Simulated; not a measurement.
LiF (Griceite): the effect of functional

Crystal: LiF (Griceite).

```
CELL_PARAMETERS angstrom
0.00000 2.02734 2.02734
2.02734 0.00000 2.02734
2.02734 2.02734 0.00000
ATOMIC_POSITIONS crystal
F 0.50000 0.50000 0.50000
Li 0.00000 0.00000 0.00000
```

The cell isn't the ideal one: volume scaled by 1.02.

Alike in all runs:

- Program: an electronic-structure code
- Task: single point
- Potentials or basis: all-electron LAPW, scalar-relativistic
- Basis error allowed: 0.001 eV/atom
- k mesh: 11 × 11 × 11
- Occupations: fermi-dirac, width 0.05 eV
- Spin: no spin polarisation

Problem. One run gave: gap on the mesh 8.73 eV; pressure -2.5 GPa. Which functional did it use?
A. LDA
B. PBEsol
C. r2SCAN

Solution. B.

| functional | cutoff | gap on the mesh (eV) | pressure (GPa) |
| --- | --- | --- | --- |
| LDA | 283 eV (chosen from the basis error) | 8.65 | -7.5 |
| PBEsol | 283 eV (chosen from the basis error) | 8.73 | -2.5 |
| r2SCAN | 284 eV (chosen from the basis error) | 9.88 | -3.4 |

Caveats: an odd mesh through Γ misses points on the zone boundary, where band edges often lie.

Wall time of the runs with 2 atoms in the input: PBEsol single point, 4.5 s; LDA single point, 5 s; r2SCAN single point, 8.3 s. They ran on one thread of AMD EPYC 7R43 (Zen 3). Each time covers all that its run computed. The hosts were shared, so the times are rough. The program was a development build.
